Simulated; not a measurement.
**One structure, 3 elements: MoS2, MoSe2, Te2Mo**

Plane-wave DFT with scalar-relativistic PAW potentials, cutoff 420 eV, Γ-centred meshes chosen by cell and gap, Gaussian smearing with energies taken to zero width. Every cell was relaxed (cell and atoms) in a run of its own, within the symmetry of its start. Functional: PBE.

All members share space group R3m and the same sites; only the element on one set of sites changes (S, Se, Te). Members needn't be the stable form of their composition. Energies over the elements, where given, are against the elements' standard states in the same functional (H₂, N₂, O₂ and halogens uncorrected, Hg as a solid). The first member:

Space group R3m:H (No. 160). a = 3.185 Å, b = 3.185 Å, c = 22.315 Å, α = 90.00°, β = 90.00°, γ = 120.00°
| atom | site | symmetry | x | y | z |
| --- | --- | --- | --- | --- | --- |
| Mo | 3a | 3m | 0.0000 | 0.0000 | 0.0002 |
| S | 3a | 3m | 0.3333 | 0.6667 | 0.2635 |
| S | 3a | 3m | 0.6667 | 0.3333 | 0.0702 |

```csv
compound,V (Å³/atom),a (Å),c (Å),gap on mesh (eV),energy over elements (eV/atom)
MoS2,21.78,3.185,22.315,1.45,-0.893
Te2Mo,28.78,3.557,23.646,1.07,-0.266
```

Problem. Predict the member with Se.

Solution. V (Å³/atom) 23.86, a (Å) 3.321, c (Å) 22.487, gap on mesh (eV) 1.44, energy over elements (eV/atom) -0.683. Interpolating linearly in period between S and Te would give 25.28 Å³/atom (6.0 % too large) and a gap of 1.26 eV, with -0.579 eV/atom over the elements. Over the whole series the volume grows at each step down the group; the gap narrows; binding against the elements weakens. The p levels of the anion rise down the group and lift the valence band, the usual cause of such narrowing. Less electronegative, larger anions gain less from charge transfer and lattice energy, in line with the weaker binding.

Spin-orbit coupling is left out, which matters for the bands of heavy elements. Each cell of MoS2, MoSe2, Te2Mo holds layers, and where no dispersion correction was added their binding is poorly described.

Time and hardware: 7 timed runs behind this needed 3.3 s to 4.3 min of wall time each (median 25 s), on 1 to 10 threads of various AMD EPYC and Intel Xeon processors (where recorded). Launch command of the longest: `dft run input.yaml --threads 1 --pin off --max-ram 2560MiB --backend cpu --events-out ev --progress --plain --runs-dir out`. Some hosts were shared, so the times are rough. The program was a development build.
